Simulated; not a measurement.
Crystal: NbAs.

```
Nb As
1.0
    -1.72585    1.72585    5.84000
     1.72585   -1.72585    5.84000
     1.72585    1.72585   -5.84000
Nb As
2 2
Direct
  0.50000 0.00000 0.50000
  0.75000 0.75000 0.00000
  0.91600 0.41600 0.50000
  0.16600 0.16600 0.00000
```

Base run:

| Quantity | Value |
| --- | --- |
| Program | unnamed code |
| Functional | LDA |
| Potentials or basis | all-electron LAPW, scalar-relativistic |
| Cutoff | 246 eV |
| Density cutoff | 985 eV |
| Basis error allowed | 0.002 eV/atom |
| k mesh | 11 × 11 × 11 |
| Occupations | fermi-dirac, width 0.05 eV |
| Spin | no spin polarisation |

Its results: pressure -5.5 GPa; largest force 0.275 eV/Å.

Question: After a change of settings the same cell gave: pressure 1.9 GPa; largest force 0.280 eV/Å. Which change was it?
A. functional from LDA to PBE; basis error allowed from 0.002 eV/atom to 0.001 eV/atom
B. functional from LDA to PBEsol; basis error allowed from 0.002 eV/atom to 0.001 eV/atom
C. functional from LDA to PBE
D. functional from LDA to r2SCAN

Answer: D.

Not every run made on this cell is shown here.

Time and hardware: 7 timed runs behind this (inputs of 4 atoms) needed 61 s to 3.8 min of wall time each (median 2.9 min), on 2 threads of various Arm Neoverse and Intel Xeon processors. The hosts were shared, so the times are rough. The program was a development build.
